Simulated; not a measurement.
The system is NiS.

```
CELL_PARAMETERS angstrom
3.42500 0.00000 0.00000
-1.71250 2.96614 0.00000
0.00000 0.00000 5.34000
ATOMIC_POSITIONS crystal
Ni 0.00000 0.00000 0.50000
Ni 0.00000 0.00000 0.00000
S 0.66667 0.33333 0.75000
S 0.33333 0.66667 0.25000
```

| Property | Result |
| --- | --- |
| Program | unnamed code |
| Task | relaxation of cell and atoms |
| Functional | RPBE |
| Dispersion | D3(BJ) |
| Potentials or basis | built-in PAW |
| Cutoff | 420 eV (not typed: the program's choice for these potentials) |
| k mesh | 9 × 9 × 5 |
| Occupations | fermi-dirac, width 0.05 eV |
| Spin | collinear spin, ferromagnetic start |
| Starting moments | [1.0, 1.0, 0.0, 0.0] μB |

At the start: volume 13.56 Å³/atom.

How do energy, volume and symmetry change on relaxing?

It ends after 7 steps and the volume is 11.79 Å³/atom (-13.1 %); space group P6_3/mmc (No. 194, to 0.05 Å); moment 0.00 μB per cell.

Step by step:
```csv
step,energy change (eV),largest force (eV/Å),volume (Å³)
1,0.0000,0.0000,54.25
2,-0.3242,0.0000,50.46
3,-0.4204,0.0000,46.47
4,-0.4300,0.0000,47.32
5,-0.4312,0.0000,47.24
6,-0.4315,0.0000,47.17
7,-0.4276,0.0000,47.17
```

Final structure:
```yaml
crystal:
  lattice:
    - [3.27498, 0.00000, 0.00000]
    - [-1.63749, 2.83622, 0.00000]
    - [0.00000, 0.00000, 5.07817]
  atoms:
    - { symbol: Ni, position: [0.00000, 0.00000, 0.50000] }
    - { symbol: Ni, position: [0.00000, 0.00000, 0.00000] }
    - { symbol: S, position: [0.66667, 0.33333, 0.75000] }
    - { symbol: S, position: [0.33333, 0.66667, 0.25000] }
```

Caveat: the plane-wave basis is chosen anew once the cell has moved, so the energies of steps on either side of that aren't comparable; the volume moved by -13 % from the deposited cell, more than functionals usually miss; pairwise dispersion overbinds metals, which lowers pressure and volume; the PAW data sets come from PBE, with cores solved anew for the run's functional, which leaves a small shift of forces and pressure; the starting moments weren't kept.

Run time: the RPBE+D3(BJ) cell relaxation behind this (4 atoms in its input) took 55 s (wall time) on 2 threads of Intel Xeon at 2.5 GHz (Skylake/Cascade Lake), with a peak memory of 0.44 GiB. The command was `dft run input.yaml --threads 2 --pin off --max-ram 5632MiB --backend cpu --events-out ev --progress --plain --runs-dir out`. The host was shared with other jobs. The program was a development build.
